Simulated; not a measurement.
# Notes on a calculation: LaIr3B2

Computed with an electronic-structure code (plane waves, PAW, 420 eV cutoff): HSE06, scalar-relativistic, no spin polarisation, Γ-centred 4×4×8 mesh, 0.05 eV Gaussian smearing; PAW files: the program's generated set soft_2.

The chain of runs began from a cell as deposited in COD, expanded in volume. The relaxation kept the space group but changed the cell's proportions, one axis by 5 % at equal volume, so the results may not describe the measured structure. The database's entry of this formula in the relaxed cell's space group, P6/mmm, has axes of 5.543 × 5.543 × 3.116 Å and 13.82 Å³/atom (1980), the relaxed one 5.655 × 5.655 × 2.953 Å and 13.63.

The first cell:

```
CELL_PARAMETERS angstrom
5.56142 0.00000 0.00000
-2.78071 4.81633 0.00000
0.00000 0.00000 3.12635
ATOMIC_POSITIONS crystal
La 0.00000 0.00000 0.00000
B 0.33333 0.66667 0.00000
B 0.66667 0.33333 0.00000
Ir 0.50000 0.00000 0.50000
Ir 0.50000 0.50000 0.50000
Ir 0.00000 0.50000 0.50000
```

The steps in volume:

```tsv
run	level	k-mesh	kind	V (Å³/atom)	P (GPa)	E − E(final) (meV/atom)	gap on the mesh (eV)
1	PBE	4×4×6	cell and atoms relaxed	14.07	0.0	–	metal
2	HSE06	4×4×8	fixed cell	14.07	-5.9	28.8	metal
3	HSE06	4×4×8	shape and atoms relaxed, volume fixed	13.52	2.3	0.8	metal
4	HSE06	4×4×8	shape and atoms relaxed, volume fixed	13.66	-0.5	0.0	metal
5	HSE06	4×4×8	shape and atoms relaxed, volume fixed	13.63	0.0	0.0	metal
```

The volume is at zero pressure for this level.

The final structure (symmetry read at 0.01 Å). It takes space group P6/mmm (No. 191, hexagonal). Conventional cell: a = 5.655 Å, b = 5.655 Å, c = 2.953 Å, α = 90.00°, β = 90.00°, γ = 120.00°. La (site symmetry 6/mmm) is surrounded by 2 La at 2.95 Å and 12 Ir at 3.19 Å and 6 B at 3.27 Å. Around B (site symmetry -6m2) lie 6 Ir at 2.20 Å. Ir (site symmetry mmm) is surrounded by 4 B at 2.20 Å. (Shells end 15 % past the nearest neighbour.)

At the final geometry the gap, band path included, is zero (metallic). The equation of state gives B0 = 261 GPa and B0′ = 4.6. The runs in the table took roughly 28 core-minutes.

For elements this heavy, spin–orbit coupling would shift levels and gaps; it isn't included here. Pressures of hybrids are less tightly converged. For a metal under a hybrid functional this mesh is coarse.
